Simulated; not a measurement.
The system is Mn3SnN.

```
Sn Mn N
1.0
     4.06000    0.00000    0.00000
     0.00000    4.06000    0.00000
     0.00000    0.00000    4.06000
Sn Mn N
1 3 1
Direct
  0.00000 0.00000 0.00000
  0.50000 0.50000 0.00000
  0.50000 0.00000 0.50000
  0.00000 0.50000 0.50000
  0.50000 0.50000 0.50000
```

Alike in all runs: program unnamed; functional PBE; potentials or basis built-in PAW; cutoff 420 eV (not typed: the program's choice for these potentials); k mesh 6 × 6 × 6; occupations fermi-dirac, width 0.05 eV.

Q: Only the start or the spin constraint differs. Which run ends lowest in energy?
A. collinear spin, ferromagnetic start of up to 2 μB; fixed moment 6
B. collinear spin, ferromagnetic start of up to 4 μB; fixed moment 12
C. collinear spin, program default start; fixed moment 0
D. collinear spin, ferromagnetic start of up to 5 μB; fixed moment 15
E. collinear spin, ferromagnetic start of up to 1 μB; fixed moment 3
F. collinear spin, ferromagnetic start of up to 3 μB; fixed moment 9

A: F.

```csv
start,free energy over the lowest (meV/atom),net moment (μB),site or absolute moments (μB),gap
"collinear spin, ferromagnetic start of up to 3 μB; fixed moment 9",0.0,9.00,Sn -0.08; Mn +2.66; N -0.02,-
"collinear spin, ferromagnetic start of up to 8 μB; fixed moment 24",8132.7,24.00,Sn +1.40; Mn +4.32; N +1.94,-
"collinear spin, ferromagnetic start of up to 4 μB; fixed moment 12",239.2,12.00,Sn +0.09; Mn +3.27; N +0.14,-
"collinear spin, ferromagnetic start of up to 6 μB; fixed moment 18",2649.8,18.00,Sn +0.83; Mn +3.98; N +0.68,-
"collinear spin, program default start; fixed moment 0",140.4,0.00,-,-
"collinear spin, ferromagnetic start of up to 1 μB; fixed moment 3",57.7,3.00,Sn -0.12; Mn +1.00; N -0.11,-
"collinear spin, ferromagnetic start of up to 2 μB; fixed moment 6",19.9,6.00,Sn -0.15; Mn +1.90; N -0.12,-
"collinear spin, ferromagnetic start of up to 5 μB; fixed moment 15",1027.1,15.00,Sn +0.38; Mn +3.74; N +0.41,-
```

All polarised runs hold their moment fixed, so the table maps the energy against it. A still lower state may exist.

Caveats: the total moment is fixed, so each spin has its own Fermi level.

Cost: 8 timed runs behind this (PBE single point; inputs of 5 atoms) took 2.2 to 8.3 s of wall time each (median 5.2 s), on 2 threads of Arm Neoverse V1. Launch command: `dft run input.yaml --threads 2 --pin off --max-ram 5632MiB --backend cpu --events-out ev --progress --plain --runs-dir out`. The hosts were shared, and the program was a development build.
